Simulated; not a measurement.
**B3W2: tuning ndim**

The system is B3W2, a slab with vacuum.

```xyz
10
Lattice="3.0200 0.0000 0.0000 -1.5100 2.6154 0.0000 0.0000 0.0000 24.1500" Properties=species:S:1:pos:R:3 pbc="T T T"
W     0.0000    0.0000    7.5000
B     0.0000    1.7436    9.0250
B     1.5100    0.8718    9.0250
W     0.0000    0.0000   10.5500
B     0.0000    1.7436   12.0750
B     1.5100    0.8718   12.0750
W     0.0000    0.0000   13.6000
B     0.0000    1.7436   15.1250
B     1.5100    0.8718   15.1250
W     0.0000    0.0000   16.6500
```

| Property | Result |
| --- | --- |
| Program | unnamed code |
| Task | tuning run |
| Functional | PBE |
| Potentials or basis | PseudoDojo standard (PBE files) |
| Cutoff | 1034 eV |
| Density cutoff | 4136 eV |
| k mesh | 7 × 7 × 1 |
| Occupations | fermi-dirac, width 0.1 eV |
| Spin | no spin polarisation |

These are the settings of the first run; the series varies ndim, with any setting tied to it.

Hardware: 16 threads of Arm Neoverse N1.

```tsv
ndim	energy less the last converged row (meV/atom)	SCF cycles	wall time (s)	peak memory (GiB)
1	0.00	7	3.2	1.5
2	0.00	8	3.4	1.5
4	0.00	8	3.9	1.5
8	0.00	8	3.9	1.5
12	0.00	8	3.9	1.5
20	0.00	8	3.9	1.5
```

Fastest here: 1 (3.2 s), level within noise with 2; slowest of those that converged: 4 (3.9 s). These are single runs, one after another on one machine, so differences under about a fifth mean little.

Spin-orbit coupling is left out, which matters for the levels of W.
